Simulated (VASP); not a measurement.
# CsH (Pm-3m) in VASP: notebook

Runs on CsH. Level: PBE. Tasks: single point.

Everything below comes from runs of VASP 6.6.1. Logs are shortened: lines on timing, memory, paths and dates and some standing lists are left out, and cuts for length are marked.

## 1. The crystal as given

The structure is cubic, space group Pm-3m (No. 221). Conventional cell: a = 3.818 Å, b = 3.818 Å, c = 3.818 Å, α = 90.00°, β = 90.00°, γ = 90.00°. Cs (site symmetry m-3m) is surrounded by 8 H at 3.31 Å. H (site symmetry m-3m) is surrounded by 8 Cs at 3.31 Å.

The cell comes from a database or a generator and needn't be the stable form of this composition.

## 2. Single point, PBE

Input file INCAR:

```
ADDGRID = F ; ALGO = Normal
EDIFF = 1E-6 ; ENCUT = 450
GGA = PE ; ISIF = 2
ISMEAR = 0 ; LASPH = T
LCHARG = F ; LREAL = F
LWAVE = F ; NBANDS = 12
NELM = 100 ; PREC = Accurate
SIGMA = 0.05
```

Input file KPOINTS:

```
k-points
0
Gamma
  2 2 2
```

Input file POSCAR:

```
CsH
1.0
    3.8184085400      0.0000000000      0.0000000000
    0.0000000000      3.8184085400      0.0000000000
    0.0000000000      0.0000000000      3.8184085400
Cs H
1 1
Direct
    0.0000000000      0.0000000000      0.0000000000
    0.5000000000      0.5000000000      0.5000000000
```

Potentials or basis: VASP PAW PBE potentials, release 64 (Cs_sv, H).

Command:

```sh
> cat potpaw_PBE.64/Cs_sv/POTCAR potpaw_PBE.64/H/POTCAR > POTCAR
> mpirun -np 1 vasp_std > vasp.out
```

OUTCAR:

```text
EDIFF = 1E-6
   ENCUT = 450
   GGA = PE
   ISIF = 2
   ISMEAR = 0
   LASPH = T
   LREAL = F
   NELM = 100
   PREC = Accurate

 Found      4 irreducible k-points:

 Following reciprocal coordinates:
            Coordinates               Weight
  0.000000  0.000000  0.000000      1.000000
  0.500000  0.000000  0.000000      3.000000
  0.500000  0.500000  0.000000      3.000000
  0.500000  0.500000  0.500000      1.000000
   k-points           NKPTS =      4   k-points in BZ     NKDIM =      4   number of bands    NBANDS=     12
   number of dos      NEDOS =    301   number of ions     NIONS =      2
   total plane-waves  NPLWV =  21952
   dimension x,y,z NGX =    28 NGY =   28 NGZ =   28
   dimension x,y,z NGXF=    56 NGYF=   56 NGZF=   56
   ions per type =               1   1
   NGX,Y,Z   is equivalent  to a cutoff of  12.19, 12.19, 12.19 a.u.
   NGXF,Y,Z  is equivalent  to a cutoff of  24.38, 24.38, 24.38 a.u.
 SYSTEM =  unknown system
   PREC   = accura    normal or accurate (medium, high low for compatibility)
   ISTART =      0    job   : 0-new  1-cont  2-samecut
   ICHARG =      2    charge: 1-file 2-atom 10-const
   ISPIN  =      1    spin polarized calculation?
   LNONCOLLINEAR =      F non collinear calculations
   LSORBIT =      F    spin-orbit coupling
   LASPH  =      T    aspherical Exc in radial PAW
   ENCUT  =  450.0 eV  33.07 Ry    5.75 a.u.   6.60  6.60  6.60*2*pi/ulx,y,z
   NELM   =    100;   NELMIN=  2; NELMDL= -5     # of ELM steps
   EDIFF  = 0.1E-05   stopping-criterion for ELM
   LREAL  =      F    real-space projection
   EDIFFG = 0.1E-04   stopping-criterion for IOM
   NSW    =      0    number of steps for IOM
   IBRION =     -1    ionic relax: 0-MD 1-quasi-New 2-CG
   NFREE  =      0    steps in history (QN), initial steepest desc. (CG)
   ISIF   =      2    stress and relaxation
   ISYM   =      2    0-nonsym 1-usesym 2-fastsym
   POTIM  = 0.5000    time-step for ionic-motion
   TEBEG  =    0.0;   TEEND  =   0.0 temperature during run
   PSTRESS=    0.0 pullay stress
   NELECT =      10.0000    total number of electrons
   NUPDOWN=      -1.0000    fix difference up-down
   EMIN   =  10.00;   EMAX   =-10.00  energy-range for DOS
   EFERMI =   0.00;   METHOD = LEGACY
   ISMEAR =     0;   SIGMA  =   0.05  broadening in eV -4-tet -1-fermi 0-gaus
   EFERMI_NEDOS =   21; number of points for ismear=-14 and -15
   IALGO  =     38    algorithm
   IMIX   =      4    mixing-type and parameters
     AMIX     =   0.40;   BMIX     =  1.00
     AMIX_MAG =   1.60;   BMIX_MAG =  1.00
  volume/ion in A,a.u.               =      27.84       187.85
  Fermi-wavevector in a.u.,A,eV,Ry     =   0.923689  1.745519 11.608509  0.853201
  Thomas-Fermi vector in A             =   2.049353
   LORBIT       =      0    0 simple, 1 ext, 2 COOP (PROOUT), +10 PAW based schemes
   GGA     = PE    functional components
   LHFCALC =     F    Hartree Fock is set to
   AEXX    =    0.0000 exact exchange contribution
   IVDW    =     0    specifies the selected vdW correction
   LEPSILON=     F    determine dielectric tensor
   LRPA    =     F    only Hartree local field effects (RPA)
 non-spin polarized calculation
 Gauss-broadening in eV      SIGMA  =   0.05
  energy-cutoff  :      450.00
  volume of cell :       55.67
 maximum number of plane-waves:      1228
 NGX is ok and might be reduce to    28
   NGX = 13   NGY = 13   NGZ = 13

 number of electron      10.0000000 magnetization

 Free energy of the ion-electron system (eV)
  ---------------------------------------------------
  ext. energy  EPLUGINS =         0.00000000
  ---------------------------------------------------
  free energy    TOTEN  =        -4.24634439 eV

  energy without entropy =       -4.24634439  energy(sigma->0) =       -4.24634439

 E-fermi :   1.0925     XC(G=0):  -7.9070

 val. band max:        0.8124905924   @ k =   0.5000   0.5000   0.5000
 cond. band min:       3.3814914176   @ k =   0.5000   0.0000   0.0000
 fundamental gap:      2.5690008252
 Fermi energy:         1.0924627157

 k-point     1 :       0.0000    0.0000    0.0000
  band No.  band energies     occupation
      1     -21.0969      2.00000
      2      -7.1871      2.00000
      3      -7.1871      2.00000
      4      -7.1871      2.00000
      5      -1.1942      2.00000
      6       4.0809      0.00000
      7       4.0809      0.00000
      8       7.9439      0.00000
      9      10.1027      0.00000
     10      10.1027      0.00000
     11      10.1027      0.00000
     12      11.1542      0.00000

 k-point     2 :       0.5000    0.0000    0.0000
  band No.  band energies     occupation
      1     -20.9415      2.00000
      2      -8.6898      2.00000
      3      -7.0332      2.00000
      4      -7.0332      2.00000
      5       0.5426      2.00000
      6       3.3815      0.00000
      7       4.8591      0.00000
      8       6.8075      0.00000
      9       6.8075      0.00000
     10      10.4201      0.00000
     11      10.5334      0.00000
     12      11.2894      0.00000

 k-point     3 :       0.5000    0.5000    0.0000
  band No.  band energies     occupation
      1     -20.7939      2.00000
      2      -8.3809      2.00000
      3      -8.3809      2.00000
      4      -6.8935      2.00000
      5      -0.4610      2.00000
      6       5.1531      0.00000
      7       7.0662      0.00000
      8       7.5865      0.00000
      9       7.5865      0.00000
     10       7.7235      0.00000
     11       7.7235      0.00000
     12      12.2393      0.00000

 k-point     4 :       0.5000    0.5000    0.5000
  band No.  band energies     occupation
      1     -20.6518      2.00000
      2      -8.1560      2.00000
      3      -8.1560      2.00000
      4      -8.1560      2.00000
      5       0.8125      2.00000
      6       3.4574      0.00000
      7       3.4574      0.00000
      8       3.4574      0.00000
      9      12.4086      0.00000
     10      12.4320      0.00000
     11      12.4323      0.00000
     12      12.4323      0.00000

------------------------ aborting loop because EDIFF is reached ----------------------------------------

  FORCE on cell =-STRESS in cart. coord.  units (eV):
  Direction    XX          YY          ZZ          XY          YZ          ZX
  --------------------------------------------------------------------------------------
  -------------------------------------------------------------------------------------
  Total        0.7185683      0.7185683      0.7185683      0.0000000      0.0000000      0.0000000
  in kB       20.6790927     20.6790927     20.6790927      0.0000000      0.0000000      0.0000000
  external PRESSURE =      20.6790927 kB  Pullay stress =       0.0000000 kB

 VOLUME and BASIS-vectors are now :
 -----------------------------------------------------------------------------
  energy-cutoff  :      450.00
  volume of cell :       55.67
      direct lattice vectors                 reciprocal lattice vectors
     3.818408540  0.000000000  0.000000000     0.261889211  0.000000000  0.000000000
     0.000000000  3.818408540  0.000000000     0.000000000  0.261889211  0.000000000
     0.000000000  0.000000000  3.818408540     0.000000000  0.000000000  0.261889211

 POSITION                                       TOTAL-FORCE (eV/Angst)
 -----------------------------------------------------------------------------------
      0.00000      0.00000      0.00000         0.000000      0.000000      0.000000
      1.90920      1.90920      1.90920         0.000000      0.000000      0.000000
 -----------------------------------------------------------------------------------
    total drift:                                0.000000      0.000000      0.000000

  FREE ENERGIE OF THE ION-ELECTRON SYSTEM (eV)
  ---------------------------------------------------
  free  energy   TOTEN  =        -4.2463443886 eV

  energy  without entropy=       -4.2463443886  energy(sigma->0) =       -4.24634439
```

OSZICAR:

```text
N       E                     dE             d eps       ncg     rms          rms(c)
DAV:   1     0.394401717671E+02    0.39440E+02   -0.38463E+03    96   0.633E+02
DAV:   2    -0.278132756469E+01   -0.42221E+02   -0.41104E+02   132   0.106E+02
DAV:   3    -0.501225303258E+01   -0.22309E+01   -0.22283E+01   116   0.250E+01
DAV:   4    -0.502313483671E+01   -0.10882E-01   -0.10882E-01   108   0.201E+00
DAV:   5    -0.502317195108E+01   -0.37114E-04   -0.37114E-04   124   0.128E-01    0.355E+00
DAV:   6    -0.438982089402E+01    0.63335E+00   -0.66967E-01   108   0.261E+00    0.152E+00
DAV:   7    -0.423513568992E+01    0.15469E+00   -0.72402E-01   108   0.269E+00    0.583E-01
DAV:   8    -0.425087439518E+01   -0.15739E-01   -0.51403E-02   104   0.942E-01    0.318E-01
DAV:   9    -0.424627194745E+01    0.46024E-02   -0.16022E-02   108   0.391E-01    0.193E-02
DAV:  10    -0.424633887423E+01   -0.66927E-04   -0.70388E-04   108   0.122E-01    0.159E-02
DAV:  11    -0.424634368560E+01   -0.48114E-05   -0.67874E-06   112   0.141E-02    0.557E-03
DAV:  12    -0.424634438861E+01   -0.70301E-06   -0.11493E-06   116   0.699E-03
   1 F= -.42463444E+01 E0= -.42463444E+01  d E =-.852201E-16
```

stdout:

```text
POSCAR found type information on POSCAR CsH
 POSCAR found :  2 types and       2 ions
 scaLAPACK will be used
 LDA part: xc-table for (Slater+PW92), standard interpolation
 POSCAR, INCAR and KPOINTS ok, starting setup
 FFT: planning ... GRIDC
 FFT: planning ... GRID_SOFT
 FFT: planning ... GRID
 WAVECAR not read
 entering main loop
```

Run time: 3.1 s. Hardware: 1 thread of Intel Xeon Platinum 8488C (Sapphire Rapids), shared host; peak memory 0.14 GiB.

The run converged, but some of its settings lie outside the range that counts as converged, so its numbers aren't taken as properties of the crystal.

Results:

```
Free energy            : -4.2463 eV
Pressure               : 2.1 GPa
Band gap on the k mesh : 2.57 eV, indirect (least direct gap 2.64 eV)
```

Caveat: the k mesh is coarse (spacing up to 0.82 Å⁻¹), so the values aren't converged; spin-orbit coupling is left out, which moves the levels of the heavy elements.

## 3. Single point, PBE

INCAR: that of step 2 with these lines changed.

```diff
@@ -1,3 +1,3 @@
 ADDGRID = F ; ALGO = Normal
-EDIFF = 1E-6 ; ENCUT = 450
+EDIFF = 1E-6 ; ENCUT = 550
 GGA = PE ; ISIF = 2
```

KPOINTS is that of step 2.

POSCAR is that of step 2.

Potentials or basis: VASP PAW PBE potentials, release 64 (Cs_sv, H).

Command:

```sh
> cat potpaw_PBE.64/Cs_sv/POTCAR potpaw_PBE.64/H/POTCAR > POTCAR
> mpirun -np 1 vasp_std > vasp.out
```

Run time: 3.7 s. Hardware: 1 thread of Intel Xeon Platinum 8488C (Sapphire Rapids), shared host; peak memory 0.15 GiB.

The run converged, but some of its settings lie outside the range that counts as converged, so its numbers aren't taken as properties of the crystal.

Results:

- Free energy: -4.2467 eV
- Pressure: 2.1 GPa
- Band gap on the k mesh: 2.57 eV, indirect (least direct gap 2.65 eV)

Caveat: the k mesh is coarse (spacing up to 0.82 Å⁻¹), so the values aren't converged; spin-orbit coupling is left out, which moves the levels of the heavy elements.

## 4. The reference run

An earlier run on the cell as given: functional PBE; potentials or basis VASP PAW PBE potentials, release 64 (Cs_sv, H); cutoff 520 eV; k mesh 7 × 7 × 7; occupations fermi-dirac, width 0.05 eV; no spin polarisation.

- Pressure: 0.4 GPa
- Band gap on the k mesh: 3.05 eV, indirect (least direct gap 3.17 eV)
